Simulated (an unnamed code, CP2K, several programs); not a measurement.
Energy against volume for OsSb2 (Pnnm) from a database of computed structures, at fixed shape and fractional coordinates, computed by several methods (PBE and r2SCAN, where shown, with plane waves in the unnamed code); the cell shown is that of r2SCAN. With free coordinates or axes held, a curve is too stiff, and on another method's shape its minimum isn't the method's own volume. The symmetry is Pnnm (No. 58, orthorhombic); conventional cell a = 5.967 Å, b = 6.723 Å, c = 3.242 Å, 21.68 Å³ an atom. Sb has 3 Os at 2.65–2.67 Å and 3 Sb at 2.88–3.24 Å; Os has 6 Sb at 2.65–2.67 Å. No spin polarisation and no zero-point or thermal motion. Energies count from each curve's lowest point; fits are third-order Birch-Murnaghan.

```xyz
6
Lattice="5.9672 0.0000 0.0000 0.0000 6.7228 0.0000 0.0000 0.0000 3.2423" Properties=species:S:1:pos:R:3 pbc="T T T"
Sb    1.8981    5.7741    1.6212
Sb    4.0691    0.9487    1.6212
Sb    1.0855    2.4127    0.0000
Sb    4.8817    4.3101    0.0000
Os    2.9836    3.3614    1.6212
Os    0.0000    0.0000    0.0000
```

light PBE (260 eV, its own mesh), on the shape of the cell shown:
```
V (Å³/atom)  E (meV/atom)
     19.944        112.83
     20.811         32.11
     21.678          0.00
     22.545         18.67
     23.413         23.57
     24.280         64.02
```
The points scatter about a smooth fit, as a low cutoff and a light mesh can make them, so no fit is quoted.

PBE/SZV (CP2K), on the shape of the cell shown:
```csv
V (Å³/atom),E (meV/atom)
19.077,310.20
20.378,108.06
21.678,15.12
22.979,0.00
24.280,40.48
```
V₀ = 22.62 Å³ an atom and B₀ = 129 GPa.

Q: PBE/DZVP (CP2K), on the shape of the cell shown, gives
```csv
V (Å³/atom),E (meV/atom)
19.077,275.92
20.378,87.49
21.678,5.76
22.979,0.00
24.280,48.24
```
What equilibrium volume and bulk modulus follow?

A: V₀ = 22.43 Å³ an atom and B₀ = 131 GPa.

Q: PBE, on the shape of its own relaxed cell, gives
```csv
V (Å³/atom),E (meV/atom)
20.740,37.61
21.402,8.87
22.064,0.00
22.726,7.79
23.387,29.52
```
What equilibrium volume and bulk modulus follow?

A: V₀ = 22.07 Å³ an atom and B₀ = 134 GPa.

r2SCAN, on the shape of its own relaxed cell:
```csv
V (Å³/atom),E (meV/atom)
20.378,40.36
21.028,9.53
21.678,0.00
22.329,8.36
22.979,31.70
```
V₀ = 21.68 Å³ an atom and B₀ = 146 GPa.

Wall-clock times with 6 atoms in the input, where recorded: PBE single point in the unnamed code (11 runs), 1.3 to 8.3 s each; r2SCAN single point in the unnamed code (5 runs), 17 to 20 s each. They ran on 2 threads of Arm Neoverse V1. The times give a sense of scale, and aren't a controlled comparison. The hosts were shared with other jobs. The unnamed code was a development build.
